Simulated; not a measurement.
Eu:

```xyz
1
Lattice="-2.3030 2.3030 2.3030 2.3030 -2.3030 2.3030 2.3030 2.3030 -2.3030" Properties=species:S:1:pos:R:3 pbc="T T T"
Eu    0.0000    0.0000    0.0000
```

Base run:

```yaml
Program: an electronic-structure code
Functional: PBEsol
Potentials_or_basis: all-electron LAPW, scalar-relativistic
Cutoff: 157 eV
Density_cutoff: 629 eV
Basis_error_allowed: 0.001 eV/atom
k_mesh: 8 × 8 × 8
Occupations: fermi-dirac, width 0.05 eV
Spin: collinear spin, ferromagnetic start
Starting_moments: "[7.0] μB"
Hubbard_terms: Eu f U = 6 eV
```

Its results: pressure -1.3 GPa; net moment 7.37 μB per cell; site moments Eu +7.22 μB.

Question: After a change of settings the same cell gave: pressure -2.5 GPa; net moment 7.37 μB per cell; site moments Eu +7.19 μB. Which change was it?
A. functional from PBEsol to r2SCAN; hubbard terms from Eu f U = 6 eV to none
B. functional from PBEsol to PBE; hubbard terms from Eu f U = 6 eV to none
C. hubbard terms from Eu f U = 6 eV to none
D. potentials or basis from all-electron LAPW, scalar-relativistic to all-electron LAPW, non-relativistic; hubbard terms from Eu f U = 6 eV to none

Answer: C.

Caveats: an open f shell can end in a state above the lowest; the magnetic state may not be the lowest (some runs); U is the effective U less J, on atomic orbitals that reach past the spheres (some runs).

Not every run made on this cell is shown here.

Run times: 12 timed runs behind this took 3 to 12 s of wall time each (median 5.3 s), on 2 threads of various AMD EPYC, Arm Neoverse and Intel Xeon processors. Of these: PBE band structure, 3.3 s; PBEsol band structure (5 runs), 3.4 to 12 s each; r2SCAN band structure, 8.5 s. This isn't a like-for-like benchmark. The hosts were shared, and the program was a development build.
